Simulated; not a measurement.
# LiAlSi2H2O7: Quadrupolar parameters

The cell is a Materials Project structure (computed, not necessarily an observed phase), atoms as given.

```cif
data_structure
_symmetry_space_group_name_H-M 'P 1'
_symmetry_Int_Tables_number 1
_cell_length_a 5.0634
_cell_length_b 7.6442
_cell_length_c 8.5118
_cell_angle_alpha 68.547
_cell_angle_beta 87.728
_cell_angle_gamma 87.078
_cell_volume 306.16
loop_
_atom_site_label
_atom_site_type_symbol
_atom_site_fract_x
_atom_site_fract_y
_atom_site_fract_z
_atom_site_occupancy
Li1 Li 0.68408 0.81464 0.29471 1
Li2 Li 0.16405 0.11735 0.71339 1
Al3 Al 0.16174 0.06214 0.39567 1
Al4 Al 0.66707 0.09317 0.90536 1
Si5 Si 0.17664 0.92255 0.10342 1
Si6 Si 0.09753 0.50321 0.14904 1
Si7 Si 0.64184 0.51116 0.91273 1
Si8 Si 0.66300 0.92572 0.62750 1
H9 H 0.65296 0.51636 0.23528 1
H10 H 0.53092 0.38804 0.70934 1
H11 H 0.11915 0.47899 0.61128 1
H12 H 0.21805 0.38704 0.47657 1
O13 O 0.30990 0.95321 0.26256 1
O14 O 0.86321 0.99488 0.08272 1
O15 O 0.23418 0.70305 0.13481 1
O16 O 0.40982 0.45019 0.05056 1
O17 O 0.14446 0.30958 0.31975 1
O18 O 0.85554 0.94229 0.46421 1
O19 O 0.80810 0.58317 0.24139 1
O20 O 0.80087 0.03411 0.73704 1
O21 O 0.33241 0.04581 0.92841 1
O22 O 0.65688 0.35268 0.80618 1
O23 O 0.93481 0.48313 0.98895 1
O24 O 0.61901 0.70499 0.74827 1
O25 O 0.36648 0.01343 0.57161 1
O26 O 0.25070 0.39137 0.59245 1
```

Atom numbers follow the list; atoms alike are taken as one site, whose name carries the number of the first.

Method: Kohn–Sham DFT, PBE, plane waves and PAW, scalar-relativistic, 420 eV cutoff, Γ-centred 5×4×3 k-points, Fermi–Dirac smearing 0.02 eV.

V_zz is the principal component of the electric field gradient with the largest magnitude, η = (V_xx − V_yy)/V_zz and C_Q = eQV_zz/h.

⁶Li: I = 1, Q = -0.8080 mb; 27Al: I = 5/2, Q = 146.6 mb; H-2: I = 1, Q = 2.858 mb; O-17: I = 5/2, Q = -25.58 mb. Quadrupole moments are those of Pyykkö's year-2017 table.

(1) What field gradients does the calculation give at each kind of site?

Results:

(1) 

```csv
site,atoms (order as listed),first shell,"V_xx, V_yy, V_zz (10²¹ V/m²)",η,C_Q (MHz)
Li1,1,4 O at 2.04–2.24 Å; also 2 O at 3.01–3.26 Å,"0.10, 0.12, -0.22",0.06,0.004
Li2,2,4 O at 1.91–2.03 Å; also 4 O at 3.13–3.30 Å,"0.010, 0.032, -0.042",0.52,0.001
Al3,3,4 O at 1.76–1.81 Å,"0.50, 0.89, -1.39",0.27,-4.93
Al4,4,4 O at 1.74–1.85 Å,"-0.34, -1.93, 2.27",0.70,8.05
Si5,5,4 O at 1.61–1.65 Å,"-0.30, -0.57, 0.88",0.31,–
Si6,6,5 O at 1.67–1.86 Å,"-0.11, -1.95, 2.06",0.89,–
Si7,7,4 O at 1.59–1.76 Å,"-0.83, -4.09, 4.92",0.66,–
Si8,8,4 O at 1.63–1.65 Å,"-0.20, -1.41, 1.61",0.75,–
H9,9,1 O at 0.97 Å; also 1 O at 2.25 Å,"-1.90, -2.26, 4.16",0.09,0.288
H10,10,1 O at 1.01 Å; also 1 O at 1.76 Å,"-1.15, -1.51, 2.67",0.13,0.184
H11,11,1 O at 0.97 Å,"-1.92, -2.31, 4.23",0.09,0.292
H12,12,1 O at 1.02 Å; also 1 O at 1.71 Å,"-1.03, -1.37, 2.41",0.14,0.166
O13,13,"1 Si at 1.63 Å, 1 Al at 1.76 Å, angle 127°; also 1 Li at 2.10 Å","-0.23, -5.41, 5.64",0.92,-3.49
O14,14,"1 Si at 1.65 Å, 1 Al at 1.74 Å, 1 Li at 2.04 Å; also 1 Li at 3.27 Å","-2.17, -4.88, 7.05",0.39,-4.36
O15,15,"2 Si at 1.61–1.67 Å, angle 145°; also 2 Li at 3.01–3.26 Å","-2.64, -6.71, 9.35",0.43,-5.78
O16,16,"2 Si at 1.59–1.86 Å, angle 151°","-3.83, -5.55, 9.38",0.18,-5.80
O17,17,"1 Si at 1.67 Å, 1 Al at 1.76 Å; also 1 H at 1.71 Å, 1 Li at 3.13 Å","0.36, 7.47, -7.82",0.91,4.84
O18,18,"1 Si at 1.64 Å, 1 Al at 1.81 Å, angle 130°; also 1 Li at 2.24 Å","-1.06, -5.36, 6.43",0.67,-3.97
O19,19,"1 H at 0.97 Å, 1 Si at 1.82 Å, 1 Li at 2.05 Å","-0.53, -11.37, 11.90",0.91,-7.36
O20,20,"1 Si at 1.65 Å, 1 Al at 1.76 Å, 1 Li at 1.96 Å","-1.57, -5.03, 6.59",0.52,-4.08
O21,21,"1 Si at 1.64 Å, 1 Al at 1.74 Å, 1 Li at 1.93 Å","-0.35, -5.40, 5.75",0.88,-3.56
O22,22,"1 H at 1.01 Å, 1 Si at 1.76 Å, 1 Al at 1.85 Å; also 1 Li at 3.30 Å","0.89, 9.90, -10.79",0.84,6.67
O23,23,"2 Si at 1.62–1.68 Å, angle 141°","-4.00, -5.42, 9.42",0.15,-5.83
O24,24,"2 Si at 1.63–1.64 Å, angle 159°","-4.10, -5.99, 10.08",0.19,-6.24
O25,25,"1 Si at 1.63 Å, 1 Al at 1.77 Å, 1 Li at 1.91 Å","-1.58, -5.60, 7.18",0.56,-4.44
O26,26,"2 H at 0.97–1.02 Å, 1 Li at 2.03 Å; also 1 H at 1.76 Å","0.93, 12.48, -13.40",0.86,8.29
```

At H9, H10, H11 and H12 V_zz points along its bond to O (within 3°) in each case. At O15, O16, O18 and O23 V_zz runs parallel to the line that joins its two neighbours (within 7°) in each case. At O20 and O25 V_zz points along its shortest bond, to Si (within 11°) in each case.

Si has no stable isotope with a ground-state quadrupole moment in the table, so no C_Q is given.

With these PAW files V_zz is typically within 2 to 3 % of all-electron values, but misses above 10 % occur on Li. The lattice is static: at room temperature water may turn and average the couplings of its hydrogen.

Cost: the run behind this (26 atoms in its input) took 2.1 min on one thread of Arm Neoverse V2. The command was `dft run input.yaml --threads 1 --pin off --max-ram 2560MiB --backend cpu --events-out ev --progress --plain --runs-dir out`. The host was shared with other jobs. The program was a development build.
